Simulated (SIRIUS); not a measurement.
# BAs (P1) in SIRIUS: reference runs

How does BAs come out in PBE? The cell is run as given.

Program: SIRIUS 7.10.0. These are calculated values, not measurements. Logs are shortened: lines on timing, memory, paths and dates and some standing lists are left out, and cuts for length are marked. The log counts tension as positive stress, the text compression.

## (1) The cell of the first run

The typed cell holds 2 atoms: a = 3.489 Å, b = 3.414 Å, c = 3.316 Å, α = 59.86°, β = 56.62°, γ = 54.93°.

## (2) Single point, PBE

File sirius.json:

```json
{
  "control": {
    "processing_unit": "cpu",
    "verbosity": 2,
    "num_bands_to_print": 16,
    "print_forces": true,
    "print_stress": true
  },
  "parameters": {
    "electronic_structure_method": "pseudopotential",
    "xc_functionals": ["XC_GGA_X_PBE", "XC_GGA_C_PBE"],
    "gk_cutoff": 9.2,
    "pw_cutoff": 18.4,
    "ngridk": [10, 10, 10],
    "shiftk": [0, 0, 0],
    "smearing": "fermi_dirac",
    "smearing_width": 0.0018374661,
    "num_bands": 16,
    "num_mag_dims": 0,
    "num_dft_iter": 100,
    "energy_tol": 1e-08,
    "density_tol": 1e-06
  },
  "iterative_solver": {
    "type": "davidson",
    "min_tolerance": 1e-09,
    "tolerance_scale": [0.1, 0.25]
  },
  "mixer": {
    "type": "anderson",
    "beta": 0.7,
    "max_history": 8
  },
  "settings": {
    "tol_ne": 1e-10,
    "pseudo_grid_cutoff": 6.5
  },
  "unit_cell": {
    "lattice_vectors": [
      [0.208085094617, 4.566374194151, 4.752595875602],
      [4.320614347883, 0.172612591998, 4.788068378221],
      [4.285097531185, 4.56632989897, 0.208129389798]
    ],
    "atom_coordinate_units": "lattice",
    "atom_types": ["B", "As"],
    "atom_files": {
      "B": "B.json",
      "As": "As.json"
    },
    "atoms": {
      "B": [
        [0.0160052, 0.98428124, 0.98121071]
      ],
      "As": [
        [0.7339948, 0.76571876, 0.76878929]
      ]
    }
  }
}
```

Potentials or basis: PseudoDojo 0.4.1 PBE standard (scalar relativistic).

The run is started by

```bash
> upf_to_json B.upf
> upf_to_json As.upf
> OMP_NUM_THREADS=1 sirius.scf --input=sirius.json --output=out.json --task=0
```

Output:

```text
[info] SIRIUS version : 7.10.0
[info] number of MPI ranks           : 1
[info] MPI grid                      : 1 1
[info] maximum number of OMP threads : 1
[fft] FFT context for density and potential
[fft] =====================================
[fft]   comm size                             : 1
[fft]   plane wave cutoff                     : 18.4
[fft]   grid size                             : 45 40 40   total : 72000
[fft]   grid limits                           : -22 22   -19 20   -19 20
[fft]   number of G-vectors within the cutoff : 9236
[fft]   local number of G-vectors             : 9236
[fft]   number of G-shells                    : 9236
[fft] FFT context for coarse grid
[fft] =====================================
[fft]   comm size                             : 1
[fft]   plane wave cutoff                     : 18.4
[fft]   grid size                             : 45 40 40   total : 72000
[fft]   grid limits                           : -22 22   -19 20   -19 20
[fft]   number of G-vectors within the cutoff : 9236
[fft]   local number of G-vectors             : 9236
[fft]   number of G-shells                    : 9236
[unit cell] lattice vectors
[unit cell]   a1 :       0.2080850946      4.5663741942      4.7525958756
[unit cell]   a2 :       4.3206143479      0.1726125920      4.7880683782
[unit cell]   a3 :       4.2850975312      4.5663298990      0.2081293898
[unit cell] reciprocal lattice vectors
[unit cell]   b1 :      -0.7824051675      0.7031938665      0.6806692426
[unit cell]   b2 :       0.7438207301     -0.7284258205      0.6673167560
[unit cell]   b3 :       0.7542954666      0.7003161229     -0.7059011964
[unit cell] unit cell volume :       175.29179443 [a.u.^3]
[unit cell] 1/sqrt(omega)    :         0.07552995
[unit cell] MT volume        :         0.00000000 ( 0.00%)
[unit cell] IT volume        :       175.29179443 (100.00%)
[unit cell] number of atom types : 2
[unit cell] type id : 0 symbol :  B mt_radius :  15.330000 num_atoms : 1
[unit cell] type id : 1 symbol : As mt_radius :  13.570000 num_atoms : 1
[unit cell] total number of atoms : 2
[unit cell] number of symmetry classes : 2
[unit cell] number of PAW atoms : 0
[unit cell] atom id  type id  class id             position                      vector_field
[unit cell] ------------------------------------------------------------------------------------------
[unit cell]      0        0        0      0.01601   0.98428   0.98121      0.00000   0.00000   0.00000
[unit cell]      1        1        1      0.73399   0.76572   0.76879      0.00000   0.00000   0.00000
[unit cell] atom id         position (Cartesian, a.u.)
[unit cell] ---------------------------------------------
[unit cell]      0       8.460614    4.723517    4.993091
[unit cell]      1       6.755446    6.994413    7.314702
[unit cell] class id : 0 atom id : 0
[unit cell] class id : 1 atom id : 1
[unit cell] minimum bond length:     3.668030
[unit cell] total number of pseudo wave-functions: 13
[sym] space group number   : 1
[... 318 lines left out ...]
[find] Total energy                   :    -108.99528506 (Ha),    -217.99057012 (Ry)
[find] Free energy (E-TS)             :    -108.99531845 (Ha),    -217.99063690 (Ry)
[find] band gap (eV)                  :       0.00000000
[find] Efermi                         :       0.45856055
[find] iteration : 10, RMS : 6.807174071795e-08, energy difference : -8.538307838535e-10
[find] Hartree energy of density residual : 6.767981255841e-14
[find] bands are converged : true
[find] iterative solver converged : true
[find] converged after 11 SCF iterations!
[find] Charges and magnetic moments
[find] --------------------------------------------------------------------------------
[find] total charge          : 18.000000
[find] Energy
[find] --------------------------------------------------------------------------------
[find] valence_eval_sum               :      -7.18398673
[find] <rho|V^{XC}>                   :     -17.56148644
[find] <rho|E^{XC}>                   :     -25.03457822
[find] <mag|B^{XC}>                   :       0.00000000
[find] <rho|V^{H}>                    :      59.76014152
[find] one-electron contribution      :     -49.38264181 (Ha),     -98.76528362 (Ry)
[find] hartree contribution           :      29.88007076
[find] xc contribution                :     -25.03457822
[find] ewald contribution             :     -64.45813999
[find] PAW contribution               :       0.00000000
[find] smearing (-TS)                 :      -0.00003339
[find] SCF correction                 :       0.00000420
[find] Total energy                   :    -108.99528506 (Ha),    -217.99057012 (Ry)
[find] Free energy (E-TS)             :    -108.99531845 (Ha),    -217.99063690 (Ry)
[find] band gap (eV)                  :       0.00000000
[find] Efermi                         :       0.45856055
[ground_state] === stress tensor components [kbar] ===
[ground_state] === stress_kin ===
[ground_state] -87838.125943   71.521047   93.320898
[ground_state]    71.521047-87701.506823  138.827883
[ground_state]    93.320898  138.827883-87572.398049
[ground_state] === stress_har ===
[ground_state] -16207.876215  721.956094  825.368536
[ground_state]   721.956094-16880.212428 -352.926050
[ground_state]   825.368536 -352.926050-17062.685402
[ground_state] === stress_ewald ===
[ground_state] 37340.017490 1177.614226 1310.804123
[ground_state]  1177.61422635704.411636-1641.381309
[ground_state]  1310.804123-1641.38130935142.249550
[ground_state] === stress_vloc ===
[ground_state] -6297.630496-1884.779871-2130.625664
[ground_state] -1884.779871-4031.140091 1868.176057
[ground_state] -2130.625664 1868.176057-3295.041747
[ground_state] === stress_xc ===
[ground_state] -12043.720704    0.945749    0.976364
[ground_state]     0.945749-12048.729617   -5.489866
[ground_state]     0.976364   -5.489866-12051.207328
[ground_state] === stress_core ===
[ground_state] 22162.535614   -0.909501   -1.173869
[ground_state]    -0.90950122162.047056   -0.282142
[ground_state]    -1.173869   -0.28214222161.329494
[ground_state] === stress_nonloc ===
[ground_state] 62698.761585    5.609174    7.015867
[ground_state]     5.60917462674.874900  -44.711396
[ground_state]     7.015867  -44.71139662662.095767
[ground_state] === stress_us_nl ===
[ground_state] 62698.761585    5.609174    7.015867
[ground_state]     5.60917462674.874900  -44.711396
[ground_state]     7.015867  -44.71139662662.095767
[ground_state] === stress_total ===
[ground_state]  -186.038669   91.956917  105.686255
[ground_state]    91.956917 -120.255368  -37.786822
[ground_state]   105.686255  -37.786822  -15.657716
[ground_state] ==== total Forces in Ha/bohr =====
[ground_state] atom:    0, force:       0.0434467     -0.0067276     -0.0089615
[ground_state] atom:    1, force:      -0.0434455      0.0067245      0.0089603
[ground_state] ==== ultrasoft contribution from Qij =====
[ground_state] atom:    0, force:       0.0000000      0.0000000      0.0000000
[ground_state] atom:    1, force:       0.0000000      0.0000000      0.0000000
[ground_state] ==== non-local contribution from Beta-projector =====
[ground_state] atom:    0, force:       0.0266264     -0.0161526     -0.0144680
[ground_state] atom:    1, force:       0.0096859      0.0124821      0.0112749
[ground_state] ==== contribution from local potential =====
[ground_state] atom:    0, force:      -0.0041833      0.3000878      0.2350257
[ground_state] atom:    1, force:      -0.0344956     -0.2991502     -0.2338031
[ground_state] ==== contribution from core density =====
[ground_state] atom:    0, force:      -0.0008991      0.0011093      0.0009388
[ground_state] atom:    1, force:       0.0032669      0.0016205      0.0010301
[ground_state] ==== Ewald forces from ions =====
[ground_state] atom:    0, force:       0.0219027     -0.2917721     -0.2304580
[ground_state] atom:    1, force:      -0.0219027      0.2917721      0.2304580
[~DFT_ground_state] local op. applied: 210760
[~DFT_ground_state] evp. work count: 53020.7
[~DFT_ground_state] number of iterative solver steps: 17603
```

Wall time 6.9 min (1 thread of Arm Neoverse V1, shared host); peak memory 1.8 GiB.

What came out:

```
Free energy            : -2965.9137 eV
Pressure               : 10.7 GPa
Largest force          : 2.307 eV/Å
Band gap on the k mesh : none (metal or under the smearing width)
```

Forces on the atoms (eV/Å):
```
B    2.234 -0.346 -0.461
As  -2.234  0.346  0.461
```

Caveat: forces of over 1 eV/Å show positions far from the minimum, so gaps and moduli don't describe the material at rest.
